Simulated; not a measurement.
## K2S under changes of volume

One of the cells (33.959 Å³/atom); the others are scaled copies at fixed shape and fractional positions:

```xyz
3
Lattice="0.0000 3.7069 3.7069 3.7069 0.0000 3.7069 3.7069 3.7069 0.0000" Properties=species:S:1:pos:R:3 pbc="T T T"
K     1.8535    1.8535    1.8535
K     5.5604    5.5604    5.5604
S     0.0000    0.0000    0.0000
```

The cell is a database's computed one.

```yaml
Program: an electronic-structure code
Functional: PBE
Potentials_or_basis: built-in PAW
Cutoff: "420 eV (not typed: the program's choice for these potentials)"
k_mesh: 6 × 6 × 6
Occupations: fermi-dirac, width 0.05 eV
Spin: no spin polarisation
```

```tsv
volume (Å³/atom)	energy over the lowest point (meV/atom)	pressure (GPa)	gap on the mesh (eV)
31.921	14.04	1.8	2.53
32.601	7.61	1.3	2.48
33.280	?	?	?
33.959	0.78	0.4	2.37
34.638	0.00	0.0	2.32
35.317	0.74	-0.3	2.27
35.997	2.84	-0.6	2.23
```

Task: What does the run at 33.280 Å³/atom give?

Result: Energy over the lowest point 3.25 meV/atom; pressure 0.8 GPa; gap on the mesh 2.42 eV.

Worked out: A Birch-Murnaghan fit of order 3 (a polynomial in V^(-2/3)) to the other rows has its minimum at 34.64 Å³/atom with B0 = V·E''(V) = 18.3 GPa and B' = 4.3. It gives 3.26 meV/atom at 33.280 Å³/atom, against the run's 3.25, and -dE/dV = 0.8 GPa, against 0.8. A straight line through the other rows of the gap, of slope -2.54 eV per unit of ln V, gives 2.42 eV, against the run's 2.42.

Energies are extrapolated to zero smearing.

A mesh can miss the band edges.

Run times: 7 timed runs behind this (PBE single point; inputs of 3 atoms) took 1 to 1.4 s of wall time each (median 1.1 s), on one thread of Intel Xeon at 2.3 GHz. Launch command: `dft run input.yaml --threads 1 --pin off --max-ram 3584MiB --backend cpu --events-out ev --progress --plain --runs-dir out`. The hosts were shared, and the program was a development build.
